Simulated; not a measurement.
## GeAs (Fd-3m)

The calculation used DFT PBE, scalar-relativistic, plane waves, PAW.

Cutoff 420 eV; k points 12×12×12 on the computed 4-atom cell (Γ-centred); Gaussian smearing, width 0.10 eV; no spin polarisation.

The structure is relaxed at this level of theory with its symmetry kept, and needn't be the ground state of this composition.

Space group Fd-3m:1 (No. 227). a = 6.747 Å, b = 6.747 Å, c = 6.747 Å, α = 90.00°, β = 90.00°, γ = 90.00°
```json
{"atom": "Ge", "site": "8b", "symmetry": "-43m", "x": "0.2500", "y": "0.7500", "z": "0.2500"}
{"atom": "As", "site": "8a", "symmetry": "-43m", "x": "0.2500", "y": "0.2500", "z": "0.2500"}
```

(1) Formation energy from the elements' standard states (uncorrected)?

(2) Kohn–Sham band gap?

(3) Density of states at the Fermi level?

(4) Orbital (Löwdin) character within 0.5 eV of the Fermi level?

(5) Bader charge by site (e)?

Results:

(1) +0.382 eV/atom.

(2) none (metal).

(3) 3.0 states/eV per cell.

(4) As 4p 47 %, Ge 4p 40 %.

(5) Ge (2 in the cell) 0.14, As (2 in the cell) -0.14.

Another cell of GeAs relaxed alike, in I4mm, lies 0.33 eV/atom lower, so this cell isn't the stable form at this level.

The cell was found from a structure generator's guess, not taken from experiment. Löwdin shares on free-atom orbitals overweight diffuse shells.

Wall-clock times, where recorded: PBE single point (4 atoms), 94 s; PBE cell relaxation (2 runs, 2 to 4 atoms), 2.2 to 8.4 min each. They ran on one thread of Intel Xeon at 2.5 GHz (Skylake/Cascade Lake). This isn't a like-for-like benchmark. The hosts were shared, so the times are rough. The program was a development build.
